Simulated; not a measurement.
# Electric field gradients in SiO2 with one atom moved

The cell is a computed structure from the Materials Project (it need not be an observed phase), relaxed with PBE at fixed cell and then changed (atom 12 (O) moved by 0.05 Å).

```cif
data_structure
_symmetry_space_group_name_H-M 'P 1'
_symmetry_Int_Tables_number 1
_cell_length_a 4.9308
_cell_length_b 8.1797
_cell_length_c 5.0051
_cell_angle_alpha 90.000
_cell_angle_beta 118.368
_cell_angle_gamma 90.000
_cell_volume 177.63
loop_
_atom_site_label
_atom_site_type_symbol
_atom_site_fract_x
_atom_site_fract_y
_atom_site_fract_z
_atom_site_occupancy
Si1 Si 0.57348 0.93803 0.34443 1
Si2 Si 0.75404 0.56344 0.31040 1
Si3 Si 0.42652 0.43803 0.65557 1
Si4 Si 0.24596 0.06344 0.68960 1
O5 O 0.44696 0.94366 0.59087 1
O6 O 0.64926 0.75072 0.30466 1
O7 O 0.11990 0.55032 0.54650 1
O8 O 0.69642 0.50893 0.97530 1
O9 O 0.55304 0.44366 0.40913 1
O10 O 0.35074 0.25072 0.69534 1
O11 O 0.88010 0.05032 0.45350 1
O12 O 0.30358 0.01504 0.02470 1
```

Sites (sets of like atoms) are named by element and the number of their first atom in this list.

Level of theory: DFT, PBE, plane waves and PAW (field gradients read without the response of the frozen cores, which leaves them typically 4 to 6 % off), scalar-relativistic, 420 eV cutoff, Γ-centred 5×3×5 k-points, Fermi–Dirac smearing 0.02 eV.

V_zz is the principal component of the electric field gradient with the largest magnitude, η = (V_xx − V_yy)/V_zz and C_Q = eQV_zz/h.

¹⁷O: I = 5/2, Q = -25.58 mb. Q values from Pyykkö, Mol. Phys. 116, 1328 (2018).

| site | atoms (order as listed) | first shell | V_zz (10²¹ V/m²) | η | C_Q (MHz) |
| --- | --- | --- | --- | --- | --- |
| Si1 | 1 | 4 O at 1.61–1.64 Å | -0.47 | 0.43 | – |
| Si2 | 2 | 4 O at 1.61–1.63 Å | 0.39 | 0.29 | – |
| Si3 | 3 | 4 O at 1.61–1.63 Å | 0.37 | 0.70 | – |
| Si4 | 4 | 4 O at 1.61–1.63 Å | 0.55 | 0.68 | – |
| O5 | 5 | 2 Si at 1.63 Å, angle 139° | 9.55 | 0.26 | -5.91 |
| O6 | 6 | 2 Si at 1.61 Å, angle 173° | 10.86 | 0.05 | -6.72 |
| O7 | 7 | 2 Si at 1.62–1.63 Å, angle 145° | 9.88 | 0.19 | -6.11 |
| O8 | 8 | 2 Si at 1.62–1.63 Å, angle 141° | 9.58 | 0.25 | -5.92 |
| O9 | 9 | 2 Si at 1.63 Å, angle 139° | 9.50 | 0.26 | -5.87 |
| O10 | 10 | 2 Si at 1.61 Å, angle 173° | 10.80 | 0.03 | -6.68 |
| O11 | 11 | 2 Si at 1.62–1.63 Å, angle 145° | 9.84 | 0.20 | -6.09 |
| O12 | 12 | 2 Si at 1.61–1.64 Å, angle 140° | 9.55 | 0.28 | -5.91 |

At O5, O7, O8, O9, O11 and O12 V_zz runs parallel to the line that joins its two neighbours (within 2°) in each case. At O6 and O10 V_zz points along the line of its two bonds (within 1°) in each case.

Si has no stable isotope with a ground-state quadrupole moment in the table, so no C_Q is given.

The atoms aren't relaxed after the move (largest force 1.0 eV/Å).

The run took 22 s of wall time (22 s of CPU time) and 0.54 GiB at its peak, on 1 thread of Intel Xeon Platinum 8488C (Sapphire Rapids) (x86_64; 16 cores open to the job, memory cap 3.0 GiB, no GPU), a shared host with a load of 0.2 a core.
